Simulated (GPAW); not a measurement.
# RbCl (Pm-3m) in GPAW: further runs

One crystal, RbCl, is run at these levels: PBE, PBE+D3(BJ), PBE+D4; tasks: relaxation of cell and atoms.

All numbers are computed with GPAW 26.7.0; they aren't measurements. Logs are shortened: lines on timing, memory, paths and dates and some standing lists are left out, and cuts for length are marked. The log counts tension as positive stress, the text compression.

## Step 1: Starting point

Symmetry: Pm-3m, No. 221, cubic system. The conventional cell has a = 3.936 Å, b = 3.936 Å, c = 3.936 Å, α = 90.00°, β = 90.00°, γ = 90.00°. Rb (site symmetry m-3m) is surrounded by 8 Cl at 3.41 Å. Around Cl (site symmetry m-3m) lie 8 Rb at 3.41 Å.

Measurements of this composition are mostly on another form, of space group No. 225.

## Step 2: Relaxation of cell and atoms, PBE

run.py

```python
from ase.filters import FrechetCellFilter
from ase.io import read, write
from ase.optimize import BFGS
from gpaw import GPAW, PW

atoms = read('RbCl.xyz')

calc = GPAW(mode=PW(600),
            xc='PBE',
            kpts={'size': (7, 7, 7), 'gamma': True},
            occupations={'name': 'fermi-dirac', 'width': 0.05},
            nbands=16,
            convergence={'density': 1e-05, 'forces': 0.0001},
            maxiter=150,
            txt='gpaw.txt')
atoms.calc = calc
opt = BFGS(FrechetCellFilter(atoms), trajectory='relax.traj', logfile='-')
done = opt.run(fmax=0.02, steps=60)
calc.write('gs.gpw')
write('result.traj', atoms)
print('Converged:', done)
print('Cell:', atoms.cell.cellpar().round(4))
print('Volume:', round(atoms.get_volume(), 4))
print(atoms.get_scaled_positions().round(5))
```

RbCl.xyz

```xyz
2
Lattice="3.9359705100 0.0000000000 0.0000000000 0.0000000000 3.9359705100 0.0000000000 0.0000000000 0.0000000000 3.9359705100" Properties=species:S:1:pos:R:3 pbc="T T T"
Rb     0.0000000000      0.0000000000      0.0000000000
Cl     1.9679852550      1.9679852550      1.9679852550
```

Potentials or basis: GPAW PAW data sets (gpaw-data 1.2.1), pw.

Launch:

```
$ OMP_NUM_THREADS=1 python run.py
```

gpaw.txt:

```text
__  _  _
 | _ |_)|_||  |
 |__||  | ||/\| - 26.7.0

Input parameters:
  mode=PW(ecut=600.0),
  convergence={'density': 1e-05, 'forces': 0.0001},
  kpts=MonkhorstPack(size=(7, 7, 7), gamma=True),
  maxiter=150,
  nbands=16,
  occupations=Occupations(name='fermi-dirac', width=0.05),
  xc=XC(name='PBE')

Diagonalizing LCAO Hamiltonian
Converting LCAO to pw mode
   .---------.
  /|         |
 * |         |
 | |         |
 | |   Cl    |
 | .---------.
 |/         /
 Rb--------*

Atoms  # Å, Bohr magnetons
|   | symbol |        x |        y |        z |    initial magnetic moments |
|---|--------|----------|----------|----------|-----------------------------|
| 0 |     Rb | 0.000000 | 0.000000 | 0.000000 | ( 0.0000,  0.0000,  0.0000) |
| 1 |     Cl | 1.967985 | 1.967985 | 1.967985 | ( 0.0000,  0.0000,  0.0000) |

Unit cell  # Å
| periodic |        x |        y |        z |  lengths |    angles |
|----------|----------|----------|----------|----------|-----------|
|      yes | 3.935971 | 0.000000 | 0.000000 | 3.935971 | 90.000000 |
|      yes | 0.000000 | 3.935971 | 0.000000 | 3.935971 | 90.000000 |
|      yes | 0.000000 | 0.000000 | 3.935971 | 3.935971 | 90.000000 |

Number of symmetries: 48
Symmetry operations  # r_c * U_cc + t_c -> r_c
|    | kind |            matrix            |
|----|------|------------------------------|
|  0 |  E   |  1, 0, 0,  0, 1, 0,  0, 0, 1 |
|  1 |  σ   |  1, 0, 0,  0, 1, 0,  0, 0,-1 |
|  2 |  σ   |  1, 0, 0,  0, 0, 1,  0, 1, 0 |
|  3 |  C4  |  1, 0, 0,  0, 0, 1,  0,-1, 0 |
|  4 |  C4  |  1, 0, 0,  0, 0,-1,  0, 1, 0 |
|  5 |  σ   |  1, 0, 0,  0, 0,-1,  0,-1, 0 |
|  6 |  σ   |  1, 0, 0,  0,-1, 0,  0, 0, 1 |
|  7 |  C2  |  1, 0, 0,  0,-1, 0,  0, 0,-1 |
|  8 |  σ   |  0, 1, 0,  1, 0, 0,  0, 0, 1 |
|  9 |  C2  |  0, 1, 0,  1, 0, 0,  0, 0,-1 |
| 10 |  C3  |  0, 1, 0,  0, 0, 1,  1, 0, 0 |
| 11 |  S6  |  0, 1, 0,  0, 0, 1, -1, 0, 0 |
| 12 |  S6  |  0, 1, 0,  0, 0,-1,  1, 0, 0 |
| 13 |  C3  |  0, 1, 0,  0, 0,-1, -1, 0, 0 |
| 14 |  C4  |  0, 1, 0, -1, 0, 0,  0, 0, 1 |
| 15 |  S4  |  0, 1, 0, -1, 0, 0,  0, 0,-1 |
| 16 |  C3  |  0, 0, 1,  1, 0, 0,  0, 1, 0 |
| 17 |  S6  |  0, 0, 1,  1, 0, 0,  0,-1, 0 |
| 18 |  σ   |  0, 0, 1,  0, 1, 0,  1, 0, 0 |
| 19 |  C4  |  0, 0, 1,  0, 1, 0, -1, 0, 0 |
| 20 |  C2  |  0, 0, 1,  0,-1, 0,  1, 0, 0 |
| 21 |  S4  |  0, 0, 1,  0,-1, 0, -1, 0, 0 |
| 22 |  S6  |  0, 0, 1, -1, 0, 0,  0, 1, 0 |
| 23 |  C3  |  0, 0, 1, -1, 0, 0,  0,-1, 0 |
| 24 |  S6  |  0, 0,-1,  1, 0, 0,  0, 1, 0 |
| 25 |  C3  |  0, 0,-1,  1, 0, 0,  0,-1, 0 |
| 26 |  C4  |  0, 0,-1,  0, 1, 0,  1, 0, 0 |
| 27 |  σ   |  0, 0,-1,  0, 1, 0, -1, 0, 0 |
| 28 |  S4  |  0, 0,-1,  0,-1, 0,  1, 0, 0 |
| 29 |  C2  |  0, 0,-1,  0,-1, 0, -1, 0, 0 |
| 30 |  C3  |  0, 0,-1, -1, 0, 0,  0, 1, 0 |
| 31 |  S6  |  0, 0,-1, -1, 0, 0,  0,-1, 0 |
| 32 |  C4  |  0,-1, 0,  1, 0, 0,  0, 0, 1 |
| 33 |  S4  |  0,-1, 0,  1, 0, 0,  0, 0,-1 |
[... 183 lines left out ...]
|          1 |       -11.203 |     2.000 |
|          2 |        -7.285 |     2.000 |
|          3 |        -7.285 |     2.000 |
|          4 |        -7.285 |     2.000 |
|          5 |         1.096 |     2.000 |
[... 8 lines left out ...]
|         14 |        15.017 |     0.000 |
|         15 |        15.017 |     0.000 |

Gap: 4.991 eV
Transition (v -> c):
  (s=0, k=16, n=7, [0.43, 0.43, 0.00]) -> (s=0, k=0, n=8, [0.00, 0.00, 0.00])
Direct/indirect transitions are different
Direct gap: 5.064 eV
Transition at: (s=0, k=0, n=7, [0.00, 0.00, 0.00])

Stress tensor  # eV/Ang^3
|         x |         y |         z |
|-----------|-----------|-----------|
| -0.005604 | -0.000000 |  0.000000 |
| -0.000000 | -0.005604 |  0.000000 |
|  0.000000 |  0.000000 | -0.005604 |

Forces  # eV/Ang
|        x |        y |        z |
|----------|----------|----------|
| -0.00000 | -0.00000 | -0.00000 |  # Rb   0
| -0.00000 | -0.00000 | -0.00000 |  # Cl   1

Interpolating wave functions to new cell

              Cl

       Rb

Atoms  # Å, Bohr magnetons
|   | symbol |         x |         y |         z |    initial magnetic moments |
|---|--------|-----------|-----------|-----------|-----------------------------|
| 0 |     Rb | -0.000000 | -0.000000 | -0.000000 | ( 0.0000,  0.0000,  0.0000) |
| 1 |     Cl |  1.970388 |  1.970388 |  1.970388 | ( 0.0000,  0.0000,  0.0000) |

Unit cell  # Å
| periodic |        x |        y |        z |  lengths |    angles |
|----------|----------|----------|----------|----------|-----------|
|      yes | 3.940777 | 0.000000 | 0.000000 | 3.940777 | 90.000000 |
|      yes | 0.000000 | 3.940777 | 0.000000 | 3.940777 | 90.000000 |
|      yes | 0.000000 | 0.000000 | 3.940777 | 3.940777 | 90.000000 |

Number of symmetries: 48
Symmetry operations  # r_c * U_cc + t_c -> r_c
|    | kind |            matrix            |
|----|------|------------------------------|
|  0 |  E   |  1, 0, 0,  0, 1, 0,  0, 0, 1 |
|  1 |  σ   |  1, 0, 0,  0, 1, 0,  0, 0,-1 |
|  2 |  σ   |  1, 0, 0,  0, 0, 1,  0, 1, 0 |
|  3 |  C4  |  1, 0, 0,  0, 0, 1,  0,-1, 0 |
|  4 |  C4  |  1, 0, 0,  0, 0,-1,  0, 1, 0 |
|  5 |  σ   |  1, 0, 0,  0, 0,-1,  0,-1, 0 |
|  6 |  σ   |  1, 0, 0,  0,-1, 0,  0, 0, 1 |
|  7 |  C2  |  1, 0, 0,  0,-1, 0,  0, 0,-1 |
|  8 |  σ   |  0, 1, 0,  1, 0, 0,  0, 0, 1 |
|  9 |  C2  |  0, 1, 0,  1, 0, 0,  0, 0,-1 |
| 10 |  C3  |  0, 1, 0,  0, 0, 1,  1, 0, 0 |
| 11 |  S6  |  0, 1, 0,  0, 0, 1, -1, 0, 0 |
| 12 |  S6  |  0, 1, 0,  0, 0,-1,  1, 0, 0 |
| 13 |  C3  |  0, 1, 0,  0, 0,-1, -1, 0, 0 |
| 14 |  C4  |  0, 1, 0, -1, 0, 0,  0, 0, 1 |
| 15 |  S4  |  0, 1, 0, -1, 0, 0,  0, 0,-1 |
| 16 |  C3  |  0, 0, 1,  1, 0, 0,  0, 1, 0 |
| 17 |  S6  |  0, 0, 1,  1, 0, 0,  0,-1, 0 |
| 18 |  σ   |  0, 0, 1,  0, 1, 0,  1, 0, 0 |
| 19 |  C4  |  0, 0, 1,  0, 1, 0, -1, 0, 0 |
| 20 |  C2  |  0, 0, 1,  0,-1, 0,  1, 0, 0 |
| 21 |  S4  |  0, 0, 1,  0,-1, 0, -1, 0, 0 |
| 22 |  S6  |  0, 0, 1, -1, 0, 0,  0, 1, 0 |
| 23 |  C3  |  0, 0, 1, -1, 0, 0,  0,-1, 0 |
| 24 |  S6  |  0, 0,-1,  1, 0, 0,  0, 1, 0 |
| 25 |  C3  |  0, 0,-1,  1, 0, 0,  0,-1, 0 |
| 26 |  C4  |  0, 0,-1,  0, 1, 0,  1, 0, 0 |
| 27 |  σ   |  0, 0,-1,  0, 1, 0, -1, 0, 0 |
| 28 |  S4  |  0, 0,-1,  0,-1, 0,  1, 0, 0 |
| 29 |  C2  |  0, 0,-1,  0,-1, 0, -1, 0, 0 |
| 30 |  C3  |  0, 0,-1, -1, 0, 0,  0, 1, 0 |
| 31 |  S6  |  0, 0,-1, -1, 0, 0,  0,-1, 0 |
| 32 |  C4  |  0,-1, 0,  1, 0, 0,  0, 0, 1 |
| 33 |  S4  |  0,-1, 0,  1, 0, 0,  0, 0,-1 |
[... 181 lines left out ...]
|          1 |       -11.222 |     2.000 |
|          2 |        -7.317 |     2.000 |
|          3 |        -7.317 |     2.000 |
|          4 |        -7.317 |     2.000 |
|          5 |         1.071 |     2.000 |
[... 8 lines left out ...]
|         14 |        14.978 |     0.000 |
|         15 |        14.978 |     0.000 |

Gap: 4.974 eV
Transition (v -> c):
  (s=0, k=16, n=7, [0.43, 0.43, 0.00]) -> (s=0, k=0, n=8, [0.00, 0.00, 0.00])
Direct/indirect transitions are different
Direct gap: 5.047 eV
Transition at: (s=0, k=0, n=7, [0.00, 0.00, 0.00])

Stress tensor  # eV/Ang^3
|         x |         y |         z |
|-----------|-----------|-----------|
| -0.005126 |  0.000000 |  0.000000 |
|  0.000000 | -0.005126 |  0.000000 |
|  0.000000 |  0.000000 | -0.005126 |

Forces  # eV/Ang
|       x |       y |        z |
|---------|---------|----------|
| 0.00000 | 0.00000 | -0.00000 |  # Rb   0
| 0.00000 | 0.00000 |  0.00000 |  # Cl   1

Interpolating wave functions to new cell

              Cl

       Rb

Atoms  # Å, Bohr magnetons
|   | symbol |         x |        y |         z |    initial magnetic moments |
|---|--------|-----------|----------|-----------|-----------------------------|
| 0 |     Rb | -0.000000 | 0.000000 | -0.000000 | ( 0.0000,  0.0000,  0.0000) |
| 1 |     Cl |  1.997525 | 1.997525 |  1.997525 | ( 0.0000,  0.0000,  0.0000) |

Unit cell  # Å
| periodic |         x |         y |        z |  lengths |    angles |
|----------|-----------|-----------|----------|----------|-----------|
|      yes |  3.995050 |  0.000000 | 0.000000 | 3.995050 | 90.000000 |
|      yes |  0.000000 |  3.995050 | 0.000000 | 3.995050 | 90.000000 |
|      yes | -0.000000 | -0.000000 | 3.995050 | 3.995050 | 90.000000 |

Number of symmetries: 48
Symmetry operations  # r_c * U_cc + t_c -> r_c
|    | kind |            matrix            |
|----|------|------------------------------|
|  0 |  E   |  1, 0, 0,  0, 1, 0,  0, 0, 1 |
|  1 |  σ   |  1, 0, 0,  0, 1, 0,  0, 0,-1 |
|  2 |  σ   |  1, 0, 0,  0, 0, 1,  0, 1, 0 |
|  3 |  C4  |  1, 0, 0,  0, 0, 1,  0,-1, 0 |
|  4 |  C4  |  1, 0, 0,  0, 0,-1,  0, 1, 0 |
|  5 |  σ   |  1, 0, 0,  0, 0,-1,  0,-1, 0 |
|  6 |  σ   |  1, 0, 0,  0,-1, 0,  0, 0, 1 |
|  7 |  C2  |  1, 0, 0,  0,-1, 0,  0, 0,-1 |
|  8 |  σ   |  0, 1, 0,  1, 0, 0,  0, 0, 1 |
|  9 |  C2  |  0, 1, 0,  1, 0, 0,  0, 0,-1 |
| 10 |  C3  |  0, 1, 0,  0, 0, 1,  1, 0, 0 |
| 11 |  S6  |  0, 1, 0,  0, 0, 1, -1, 0, 0 |
| 12 |  S6  |  0, 1, 0,  0, 0,-1,  1, 0, 0 |
| 13 |  C3  |  0, 1, 0,  0, 0,-1, -1, 0, 0 |
| 14 |  C4  |  0, 1, 0, -1, 0, 0,  0, 0, 1 |
| 15 |  S4  |  0, 1, 0, -1, 0, 0,  0, 0,-1 |
| 16 |  C3  |  0, 0, 1,  1, 0, 0,  0, 1, 0 |
| 17 |  S6  |  0, 0, 1,  1, 0, 0,  0,-1, 0 |
| 18 |  σ   |  0, 0, 1,  0, 1, 0,  1, 0, 0 |
| 19 |  C4  |  0, 0, 1,  0, 1, 0, -1, 0, 0 |
| 20 |  C2  |  0, 0, 1,  0,-1, 0,  1, 0, 0 |
| 21 |  S4  |  0, 0, 1,  0,-1, 0, -1, 0, 0 |
| 22 |  S6  |  0, 0, 1, -1, 0, 0,  0, 1, 0 |
| 23 |  C3  |  0, 0, 1, -1, 0, 0,  0,-1, 0 |
| 24 |  S6  |  0, 0,-1,  1, 0, 0,  0, 1, 0 |
| 25 |  C3  |  0, 0,-1,  1, 0, 0,  0,-1, 0 |
| 26 |  C4  |  0, 0,-1,  0, 1, 0,  1, 0, 0 |
| 27 |  σ   |  0, 0,-1,  0, 1, 0, -1, 0, 0 |
| 28 |  S4  |  0, 0,-1,  0,-1, 0,  1, 0, 0 |
| 29 |  C2  |  0, 0,-1,  0,-1, 0, -1, 0, 0 |
| 30 |  C3  |  0, 0,-1, -1, 0, 0,  0, 1, 0 |
| 31 |  S6  |  0, 0,-1, -1, 0, 0,  0,-1, 0 |
| 32 |  C4  |  0,-1, 0,  1, 0, 0,  0, 0, 1 |
| 33 |  S4  |  0,-1, 0,  1, 0, 0,  0, 0,-1 |
[... 183 lines left out ...]
|          1 |       -11.429 |     2.000 |
|          2 |        -7.673 |     2.000 |
|          3 |        -7.673 |     2.000 |
|          4 |        -7.673 |     2.000 |
|          5 |         0.802 |     2.000 |
[... 8 lines left out ...]
|         14 |        14.542 |     0.000 |
|         15 |        14.542 |     0.000 |

Gap: 4.794 eV
Transition (v -> c):
  (s=0, k=16, n=7, [0.43, 0.43, 0.00]) -> (s=0, k=0, n=8, [0.00, 0.00, 0.00])
Direct/indirect transitions are different
Direct gap: 4.873 eV
Transition at: (s=0, k=0, n=7, [0.00, 0.00, 0.00])

Stress tensor  # eV/Ang^3
|         x |         y |         z |
|-----------|-----------|-----------|
| -0.000299 |  0.000000 |  0.000000 |
|  0.000000 | -0.000299 |  0.000000 |
|  0.000000 |  0.000000 | -0.000299 |

Forces  # eV/Ang
|       x |        y |        z |
|---------|----------|----------|
| 0.00000 | -0.00000 | -0.00000 |  # Rb   0
| 0.00000 | -0.00000 |  0.00000 |  # Cl   1

# Writing to gs.gpw (mode='')
```

It took 27 s on 1 thread of Arm Neoverse V2, shared host; peak memory 0.18 GiB.

Results:

| Item | Value |
| --- | --- |
| Free energy | -6.5073 eV |
| Relaxed volume | 31.88 Å³/atom |
| Relaxed cell | a = 3.995 Å, b = 3.995 Å, c = 3.995 Å, α = 90.00°, β = 90.00°, γ = 90.00° |
| Space group after relaxing (to 0.05 Å) | Pm-3m (No. 221) |
| Energy gained by relaxing | 4.6 meV/atom |
| Ionic steps | 3 |
| Pressure after relaxing | 0.0 GPa |
| Band gap on the k mesh | 4.79 eV, indirect (least direct gap 4.87 eV) |

The path:
```
step  energy change (eV)  largest force (eV/Å)  pressure (GPa)  volume (Å³)
   1              0.0000                0.0000            0.90        60.98
   2             -0.0013                0.0000            0.82        61.20
   3             -0.0093                0.0000            0.05        63.76
```

Final structure:
```yaml
crystal:
  lattice:
    - [3.99505, 0.00000, 0.00000]
    - [0.00000, 3.99505, 0.00000]
    - [0.00000, 0.00000, 3.99505]
  atoms:
    - { symbol: Rb, position: [0.00000, 0.00000, 0.00000] }
    - { symbol: Cl, position: [0.50000, 0.50000, 0.50000] }
```

Caveat: the real-space grid changes only in steps as the cell moves; an odd mesh through Γ misses points on the zone boundary, where band edges often lie.

## Step 3: Relaxation of cell and atoms, PBE+D3(BJ)

run.py, as its differences from that of step 2:

```diff
@@ -1,7 +1,16 @@
+from ase import Atoms
+from ase.calculators.mixing import SumCalculator
 from ase.filters import FrechetCellFilter
-from ase.io import read, write
+from ase.io import write
 from ase.optimize import BFGS
+from dftd3.ase import DFTD3
 from gpaw import GPAW, PW
 
-atoms = read('RbCl.xyz')
+atoms = Atoms(['Rb', 'Cl'],
+              cell=[[3.93597051, 0.0, 0.0],
+                    [0.0, 3.93597051, 0.0],
+                    [0.0, 0.0, 3.93597051]],
+              scaled_positions=[[0.0, 0.0, 0.0],
+                                [0.5, 0.5, 0.5]],
+              pbc=True)
 
@@ -15,3 +24,3 @@
             txt='gpaw.txt')
-atoms.calc = calc
+atoms.calc = SumCalculator([calc, DFTD3(method='pbe', damping='d3bj')])
 opt = BFGS(FrechetCellFilter(atoms), trajectory='relax.traj', logfile='-')
```

Potentials or basis: GPAW PAW data sets (gpaw-data 1.2.1), pw.

Launch:

```
$ OMP_NUM_THREADS=1 python run.py
```

Run time: 25 s. Hardware: 1 thread of Arm Neoverse V2, shared host; peak memory 0.18 GiB.

Results (log left out):

* Free energy: -6.9350 eV
* Relaxed volume: 30.17 Å³/atom
* Relaxed cell: a = 3.922 Å, b = 3.922 Å, c = 3.922 Å, α = 90.00°, β = 90.00°, γ = 90.00°
* Space group after relaxing (to 0.05 Å): Pm-3m (No. 221)
* Energy gained by relaxing: 0.1 meV/atom
* Ionic steps: 3
* Pressure after relaxing: 0.0 GPa
* Band gap on the k mesh: 5.04 eV, indirect (least direct gap 5.11 eV)
* Dispersion energy per atom: -0.221 eV

The path:
| step | energy change (eV) | largest force (eV/Å) | pressure (GPa) | volume (Å³) |
| --- | --- | --- | --- | --- |
| 1 | 0.0000 | 0.0000 | -0.20 | 60.98 |
| 2 | 0.0000 | 0.0000 | -0.18 | 60.93 |
| 3 | -0.0001 | 0.0000 | 0.00 | 60.34 |

Final structure:
```
Rb Cl
1.0
     3.92224    0.00000    0.00000
     0.00000    3.92224    0.00000
     0.00000    0.00000    3.92224
Rb Cl
1 1
Direct
  0.00000 0.00000 0.00000
  0.50000 0.50000 0.50000
```

Levels at points of the mesh, in eV from the valence-band top:
```
           k point  band 4  band 5  band 6  band 7  band 8  band 9  band 10  band 11  band 12
(0.00, 0.00, 0.00)   -8.43   -8.43   -0.07   -0.07   -0.07    5.04     6.25     6.25    11.02
```

Caveat: the real-space grid changes only in steps as the cell moves; an odd mesh through Γ misses points on the zone boundary, where band edges often lie. As with any semilocal functional, this PBE gap is likely too small.

(Part 1 of 2 ends here.)
